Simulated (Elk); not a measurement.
Sc L2,3-edge absorption of ScCd

```
Sc Cd
1.0
     3.52626    0.00000    0.00000
     0.00000    3.52626    0.00000
     0.00000    0.00000    3.52626
Sc Cd
1 1
Direct
  0.50000 0.50000 0.50000
  0.00000 0.00000 0.00000
```

Atoms are numbered in the order listed.

Conventional cell: a = 3.526 Å, b = 3.526 Å, c = 3.526 Å, α = 90.00°, β = 90.00°, γ = 90.00°. Sc (atom 1) has 8 Cd at 3.05 Å as nearest neighbours. Cd (atom 2) has 8 Sc at 3.05 Å as nearest neighbours.

Structure from Materials Project entry mp-1211 (possibly hypothetical), not relaxed further.

Spin polarisation is left out, and whether a magnetic state lies lower isn't shown here.

Theory: Elk 11.2.3 with local patches, DFT, PBE, all-electron APW+lo, Dirac cores, scalar-relativistic bands with second-variational spin-orbit coupling.

Sampling and basis: a Γ-centred 9×9×9 k mesh, Fermi–Dirac smearing of 0.272 eV, R·Kmax = 8 on the mean sphere radius, lmax = 10, no spin polarisation; no run of a second program bears this one out, and levels, gaps and moments can depend on Elk's basis and start; second-variational spin–orbit splittings of p shells run somewhat low.

The Sc 2p shell is put among the bands by a local orbital, and Im ε is summed over dipole transitions between independent particles: no core hole and no many-body shifts, Lorentzian width 0.27 eV, then smoothed by a Gaussian of σ = 0.45 eV. The mean is that of the xx, yy and zz components. Energies count from the threshold (the core level to the lowest empty state), 381 eV on the Kohn–Sham scale; measured edges lie higher. Transitions from the deeper spin–orbit partner start 4.6 eV higher, and overlap the range shown. Heights depend on the basis, and the smearing of the occupations adds weight just under the threshold. Peak positions grow less certain, by 1 to 2 eV, past some 12 eV over an onset, and fine ripples come from the finite k mesh.

Intensity scaled to 100 at the maximum of the mean:

| E − threshold (eV) | mean |
| --- | --- |
| -1.5 | 4 |
| -0.7 | 11 |
| 0.1 | 32 |
| 0.9 | 66 |
| 1.7 | 98 |
| 2.5 | 87 |
| 3.3 | 71 |
| 4.1 | 55 |
| 4.9 | 56 |
| 5.7 | 68 |
| 6.5 | 75 |
| 7.3 | 65 |
| 8.1 | 53 |
| 8.9 | 36 |
| 9.7 | 32 |
| 10.5 | 28 |
| 11.2 | 26 |
| 12.0 | 26 |
| 12.8 | 23 |
| 13.6 | 19 |
| 14.4 | 18 |
| 15.2 | 18 |
| 16.0 | 20 |
| 16.8 | 22 |
| 17.6 | 20 |

List the distinct peaks of the mean spectrum (prominence of 5 units or more within this range), on the full energy grid.

2.0 eV (100), 6.5 eV (75).

Timing: the Elk run behind this (2 atoms in its input) took 4.5 min (wall time) on one thread (processor not recorded).
